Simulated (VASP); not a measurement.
La8H15 (a cell with a defect): single point with PBE+D3(BJ)

The system is La8H15 (a cell with a defect).

```
La H
1.0
     0.00000    5.70246    5.70246
     5.70246    0.00000    5.70246
     5.70246    5.70246    0.00000
La H
8 15
Direct
  0.99549 0.01161 0.99409
  0.00201 0.00418 0.49988
  0.99508 0.50270 0.00480
  0.99814 0.48902 0.50666
  0.50588 0.99799 0.99668
  0.50013 0.00362 0.50156
  0.50117 0.49524 0.99989
  0.49503 0.50594 0.49794
  0.07248 0.14136 0.14324
  0.36340 0.36655 0.35791
  0.15745 0.02833 0.67826
  0.13990 0.64729 0.12403
  0.36812 0.88500 0.35453
  0.12872 0.60607 0.59625
  0.35969 0.84030 0.89614
  0.58796 0.16119 0.14096
  0.87573 0.37910 0.34871
  0.62824 0.13745 0.66887
  0.88158 0.38732 0.88363
  0.60634 0.66081 0.18286
  0.86088 0.87100 0.38383
  0.63503 0.60107 0.62306
  0.88531 0.83582 0.88664
```

- Program: VASP 6.6.1
- Task: single point
- Functional: PBE
- Dispersion: D3(BJ)
- Potentials or basis: VASP PAW PBE potentials, release 64 (La, H)
- Cutoff: 520 eV
- k mesh: 2 × 2 × 2
- Occupations: fermi-dirac, width 0.05 eV
- Spin: no spin polarisation

```yaml
Pressure: -2.2 GPa
Largest_force: 1.238 eV/Å
Band_gap_on_the_k_mesh: none (metal or under the smearing width)
Dispersion_energy_per_atom: -0.180 eV
```

Forces in eV/Å, atoms in the order of the input:
```
La   0.366  0.670 -0.743
La  -0.078  0.007 -0.511
La  -0.181 -0.044 -0.212
La  -0.106 -0.431  0.159
La   0.444  0.247 -0.548
La  -0.084  0.078 -0.460
La   0.422 -0.026  0.456
La   0.022  0.391 -0.559
H   -0.309  0.314  0.266
H    0.287  0.368  0.121
H   -0.259 -0.916  0.530
H   -0.126 -0.124 -0.492
H    0.294  0.402 -0.083
H    0.658  0.370  0.433
H    0.405 -0.191  0.780
H   -0.866  0.490 -0.339
H    0.391  0.424 -0.256
H   -0.810 -0.745  0.378
H   -0.269 -0.298 -0.262
H   -1.066 -0.429  0.460
H   -0.084  0.188  0.166
H    0.292 -0.154  0.108
H    0.659 -0.591  0.610
```

Stress tensor (GPa, compression positive):
```
-2.42  0.08 -0.56
 0.08 -2.30 -1.45
-0.56 -1.45 -1.92
```

Levels at points of the mesh, in eV from the Fermi level:
| k point | band 48 | band 49 | band 50 | band 51 | band 52 | band 53 | band 54 | band 55 |
| --- | --- | --- | --- | --- | --- | --- | --- | --- |
| (0.00, 0.00, 0.00) | -1.42 | -1.22 | -1.19 | 0.33 | 1.02 | 1.05 | 1.08 | 1.11 |
| (0.50, 0.00, 0.00) | -0.58 | -0.41 | -0.33 | -0.30 | -0.26 | -0.19 | 0.26 | 1.12 |
| (0.00, 0.50, 0.00) | -0.57 | -0.43 | -0.40 | -0.34 | -0.26 | -0.18 | 0.25 | 1.18 |
| (0.00, 0.00, 0.50) | -0.67 | -0.45 | -0.39 | -0.36 | -0.29 | -0.15 | 0.12 | 1.21 |
| (0.50, 0.50, 0.50) | -0.47 | -0.32 | -0.30 | -0.27 | -0.20 | -0.16 | 0.38 | 1.16 |
| (0.50, 0.50, 0.00) | -0.54 | -0.51 | -0.30 | 0.24 | 0.29 | 0.31 | 0.33 | 0.53 |
| (0.00, 0.50, 0.50) | -0.51 | -0.50 | -0.27 | 0.15 | 0.27 | 0.31 | 0.34 | 0.59 |
| (0.50, 0.00, 0.50) | -0.52 | -0.51 | -0.28 | 0.24 | 0.27 | 0.31 | 0.36 | 0.54 |

It took 26 min on 1 thread of Intel(R) Xeon(R) 6975P-C (Granite Rapids), on a shared host, peak memory 0.54 GiB.

Caveat: the k mesh is coarse (spacing up to 0.48 Å⁻¹), so the values aren't converged. The run has no spin-orbit coupling, so splittings on La are missing.
